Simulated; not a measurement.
**BaO (P6_3/mmc), symmetry broken, then relaxed**

Computed with DFT LDA, scalar-relativistic, plane waves, PAW. Settings: plane waves to 420 eV, k-mesh 6×6×4 (Γ-centred), Gaussian smearing 0.05 eV. No spin polarisation. Energies are free energies at this smearing, counted from the undisturbed cell; pressure is positive in compression.

Reference structure (relaxed at this level; this form isn't the usual structure):

```yaml
crystal:
  lattice:
    - [3.70348, 0.00000, 0.00000]
    - [-1.85174, 3.20731, 0.00000]
    - [0.00000, 0.00000, 6.47220]
  atoms:
    - { symbol: Ba, position: [0.33333, 0.66667, 0.25000] }
    - { symbol: Ba, position: [0.66667, 0.33333, 0.75000] }
    - { symbol: O, position: [0.00000, 0.00000, 0.50000] }
    - { symbol: O, position: [0.00000, 0.00000, 0.00000] }
```

The atoms are displaced (Å, in the unstrained cell):

| atom | ux | uy | uz |
| --- | --- | --- | --- |
| Ba1 | 0.217 | -0.047 | -0.202 |
| Ba2 | 0.217 | -0.047 | -0.202 |
| O3 | 0.217 | -0.047 | -0.202 |
| O4 | -0.651 | 0.142 | 0.605 |

Cell and atoms are then relaxed.

Does the relaxation return to the undisturbed structure?

Yes (up to a choice of domain or origin): same space group and volume, and an energy 0.0 meV/atom from it. The disturbance itself cost 1143.5 meV/atom. The final space group reads P6_3/mmc (tolerance 0.05 Å) and the volume changes by -0.01 %.

Final structure:

```
Ba O
1.0
     3.70259   -0.00054   -0.00012
    -1.85176    3.20798    0.00063
    -0.00020    0.00116    6.47248
Ba O
2 2
Direct
  0.33350 0.66685 0.24989
  0.66663 0.33330 0.74992
  0.00062 0.00037 0.50008
  0.99925 0.99947 0.00012
```

The relaxation, step by step (energy from the first step; small jumps at an unchanged geometry come where the plane waves are selected anew for the new cell):

```
step  ΔE (meV/atom) largest force component (eV/Å) pressure (GPa)
   1            0.0                           8.829           20.49
   2         -733.8                           4.531            8.90
   3         -977.3                           1.669            3.23
   4        -1063.9                           1.028            1.22
   5        -1111.8                           0.693            0.98
   6        -1141.9                           0.099            0.27
   7        -1143.5                           0.004           -0.02
   8        -1143.5                           0.004           -0.01
```

Frames along the relaxation (Å, eV/Å):

```xyz
4
Lattice="3.703 0.000 0.000 -1.852 3.207 0.000 0.000 0.000 6.472" Properties=species:S:1:pos:R:3:forces:R:3 pbc="T T T" step=1
Ba    0.217    2.091    1.416   -5.832   -5.374    6.876
Ba    2.069    1.022    4.653   -0.075    0.009   -1.548
O     0.217   -0.047    3.034    0.351   -0.141    3.501
O    -0.651    0.142    0.605    5.555    5.506   -8.829
4
Lattice="3.735 0.033 -0.001 -1.839 3.252 -0.004 -0.001 -0.009 6.486" Properties=species:S:1:pos:R:3:forces:R:3 pbc="T T T" step=2
Ba    0.189    2.144    1.523   -2.661   -2.161    2.707
Ba    2.090    1.055    4.591   -0.056    0.008    0.083
O     0.229   -0.056    3.195    0.138   -0.044    1.741
O    -0.615    0.129    0.416    2.580    2.197   -4.531
4
Lattice="3.730 0.038 -0.013 -1.832 3.251 -0.016 -0.023 -0.046 6.574" Properties=species:S:1:pos:R:3:forces:R:3 pbc="T T T" step=3
Ba    0.136    2.152    1.560   -1.232   -0.875    0.824
Ba    2.067    1.041    4.683   -0.181    0.129    0.531
O     0.217   -0.073    3.352    0.049    0.033    0.314
O    -0.557    0.100    0.236    1.364    0.713   -1.669
4
Lattice="3.705 0.049 -0.019 -1.810 3.239 -0.030 -0.033 -0.080 6.555" Properties=species:S:1:pos:R:3:forces:R:3 pbc="T T T" step=4
Ba    0.075    2.152    1.516   -0.733   -0.403    0.594
Ba    2.006    1.059    4.755   -0.316    0.196    0.106
O     0.182   -0.067    3.396    0.020    0.051   -0.352
O    -0.419    0.023    0.116    1.028    0.155   -0.348
4
Lattice="3.688 0.019 -0.002 -1.827 3.217 -0.004 -0.004 -0.011 6.502" Properties=species:S:1:pos:R:3:forces:R:3 pbc="T T T" step=5
Ba    0.041    2.181    1.544   -0.434   -0.281    0.393
Ba    1.925    1.054    4.794   -0.230    0.171    0.050
O     0.113   -0.020    3.341   -0.028    0.015   -0.319
O    -0.224    0.005    0.068    0.693    0.095   -0.124
4
Lattice="3.694 -0.006 -0.002 -1.852 3.212 0.014 -0.004 0.026 6.470" Properties=species:S:1:pos:R:3:forces:R:3 pbc="T T T" step=6
Ba    0.009    2.162    1.605   -0.082   -0.084    0.078
Ba    1.843    1.084    4.836   -0.001    0.004    0.032
O     0.018    0.027    3.254   -0.015   -0.002   -0.035
O    -0.033   -0.029    0.021    0.099    0.083   -0.075
4
Lattice="3.703 -0.001 0.000 -1.852 3.208 0.001 0.000 0.001 6.472" Properties=species:S:1:pos:R:3:forces:R:3 pbc="T T T" step=7
Ba    0.000    2.139    1.618   -0.001   -0.003    0.003
Ba    1.851    1.070    4.854    0.000    0.000    0.000
O     0.001    0.002    3.237   -0.002   -0.001    0.000
O    -0.002   -0.002    0.001    0.004    0.004   -0.003
4
Lattice="3.703 -0.001 0.000 -1.852 3.208 0.001 0.000 0.001 6.472" Properties=species:S:1:pos:R:3:forces:R:3 pbc="T T T" step=8
Ba    0.000    2.139    1.618   -0.001   -0.003    0.003
Ba    1.851    1.070    4.854    0.000    0.000    0.000
O     0.001    0.002    3.237   -0.002   -0.001    0.000
O    -0.002   -0.002    0.001    0.004    0.004   -0.003
```

Cost: 3 runs of about 2.1 core-minutes in all, on Arm Neoverse V1 (shared hosts).